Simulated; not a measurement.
## SnPd3, space group Pm-3m: a charge-density difference against the sublattices

Run with the DFT code, driven from Python.

Script `drho_snpd3.py`:
```python
import dft
import numpy as np

vectors0 = np.array([
    [3.967, 0.0, 0.0],
    [0.0, 3.967, 0.0],
    [0.0, 0.0, 3.967],
])
sites = [
    ("Sn", [0.0, 0.0, 0.0]),
    ("Pd", [0.5, 0.5, 0.0]),
    ("Pd", [0.0, 0.5, 0.5]),
    ("Pd", [0.5, 0.0, 0.5]),
]


def build(cell):
    crystal = dft.Crystal(lattice=dft.Lattice.of(cell))
    for symbol, position in sites:
        crystal = crystal.atom(symbol, position)
    return crystal


def main() -> None:
    def solve(crystal):
        return (
            crystal.calculation()
            .functional("lda")
            .occupations("methfessel_paxton", width=0.15)
            .basis(460, grid_basis="typed")
            .kpoints(6, 6, 6)
            .density()
            .run(threads=1)
        )


    whole = solve(build(vectors0))
    difference = whole.density().channels[0].density_e_per_ang3.copy()
    binding = whole.report["free_energy_ev"]
    for element in ["Sn", "Pd"]:
        part = dft.Crystal(lattice=dft.Lattice.of(vectors0))
        for symbol, position in sites:
            if symbol == element:
                part = part.atom(symbol, position)
        alone = solve(part)
        difference -= alone.density().channels[0].density_e_per_ang3
        binding -= alone.report["free_energy_ev"]
        print(f"{element} sublattice: {alone.report['n_electrons']:g} electrons, {alone.report['n_iterations']} iterations")

    voxel = abs(np.linalg.det(vectors0)) / difference.size
    print(f"energy of the crystal less its unpolarised sublattices: {binding / len(sites):.4f} eV/atom")
    print(f"net charge of the difference {difference.sum() * voxel:.5f} e, charge moved {0.5 * np.abs(difference).sum() * voxel:.3f} e")
    print(f"extremes {difference.min():.4f} and {difference.max():.4f} e/A^3")
    for (symbol, position) in sites:
        index = tuple(int(round(p * n)) % n for p, n in zip(position, difference.shape))
        print(f"  change of the pseudo-density at the grid point nearest {symbol}: {difference[index]:+.4f} e/A^3")
    profile = difference.mean(axis=(0, 1))
    print("planar mean along the third vector:", np.round(profile[:: max(len(profile) // 12, 1)], 4))


if __name__ == "__main__":
    main()
```

```console
$ python drho_snpd3.py
Sn sublattice: 14 electrons, 6 iterations
Pd sublattice: 54 electrons, 6 iterations
energy of the crystal less its unpolarised sublattices: -1.5672 eV/atom
net charge of the difference 0.00000 e, charge moved 0.527 e
extremes -0.2879 and 0.2012 e/A^3
  change of the pseudo-density at the grid point nearest Sn: +0.2012 e/A^3
  change of the pseudo-density at the grid point nearest Pd: -0.0100 e/A^3
  change of the pseudo-density at the grid point nearest Pd: -0.0100 e/A^3
  change of the pseudo-density at the grid point nearest Pd: -0.0100 e/A^3
planar mean along the third vector: [-0.0167 -0.0011  0.0006  0.0042  0.0079  0.0033 -0.0075  0.001   0.001
 -0.0075  0.0033  0.0079  0.0042  0.0006 -0.0011]
```

Reading the output:
- Spin is left out of this run.
- The mesh is modest for a metal, so energies can be off by several to tens of meV an atom and pressures by half a GPa or more; differences at equal mesh fare better.
- Densities and potentials on the grid are those of the valence electrons, and inside the cores they hang on the potentials used.
- The starting cell is as deposited in a crystallographic database; the results hold for this polymorph, which needn't be the stable one.
- Charge moved counts every rearrangement, bonding and polarisation too, and is no transfer between atoms; the bare sublattices are artificial references. Values near the nuclei depend on the potentials.
- Timing: 3.9 s on 1 thread of Intel(R) Xeon(R) Platinum 8488C (Sapphire Rapids), on a shared host, peak memory 0.42 GiB.

(Lines on the test bed's own set-up are left out of the output.)
